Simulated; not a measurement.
**LiPb: relaxation of cell and atoms with r2SCAN**

LiPb:

```
Pb Li
1.0
     3.52200    0.00000    0.00000
     0.00000    3.52200    0.00000
     0.00000    0.00000    3.52200
Pb Li
1 1
Direct
  0.00000 0.00000 0.00000
  0.50000 0.50000 0.50000
```

```
Program             : unnamed code
Task                : relaxation of cell and atoms
Functional          : r2SCAN
Potentials or basis : built-in PAW
Cutoff              : 500 eV (not typed: the program's choice for these potentials)
k mesh              : 8 × 8 × 8
Occupations         : fermi-dirac, width 0.05 eV
Spin                : no spin polarisation
```

* Relaxed volume: 22.22 Å³/atom
* Relaxed cell: a = 3.542 Å, b = 3.542 Å, c = 3.542 Å, α = 90.00°, β = 90.00°, γ = 90.00°
* Space group after relaxing (to 0.05 Å): Pm-3m (No. 221)
* Energy gained by relaxing: 0.7 meV/atom
* Ionic steps: 4
* Pressure after relaxing: 0.0 GPa
* Band gap on the k mesh: none (metal or under the smearing width)

Step by step:
| step | energy change (eV) | largest force (eV/Å) | volume (Å³) |
| --- | --- | --- | --- |
| 1 | 0.0000 | 0.0000 | 43.69 |
| 2 | -0.0013 | 0.0000 | 44.67 |
| 3 | -0.0014 | 0.0000 | 44.45 |
| 4 | -0.0014 | 0.0000 | 44.45 |

Final structure:
```
CELL_PARAMETERS angstrom
3.54229 0.00000 0.00000
0.00000 3.54229 0.00000
0.00000 0.00000 3.54229
ATOMIC_POSITIONS crystal
Pb 0.00000 0.00000 0.00000
Li 0.50000 0.50000 0.50000
```

Levels at points of the mesh, in eV from the Fermi level:
```csv
k point,band 7,band 8,band 9,band 10,band 11,band 12
"(0.00, 0.00, 0.00)",-10.99,2.51,2.51,2.51,6.25,6.86
"(0.00, 0.00, -0.50)",-9.34,-4.16,4.86,4.86,6.73,8.11
"(0.00, -0.50, -0.50)",-7.51,-2.88,-2.88,2.64,6.83,9.40
"(-0.50, -0.50, -0.50)",-5.80,-0.67,-0.67,-0.67,2.93,2.93
```

It took 11 s on 2 threads of Intel(R) Xeon(R) Platinum 8259CL CPU @ 2.50GHz (Skylake/Cascade Lake), with other jobs on the host, peak memory 0.48 GiB.

Caveat: the plane-wave basis is chosen anew once the cell has moved, so the energies of steps on either side of that aren't comparable; the PAW data sets come from PBE, with cores solved anew for the run's functional, which leaves a small shift of forces and pressure. The run has no spin-orbit coupling, so splittings on Pb are missing.
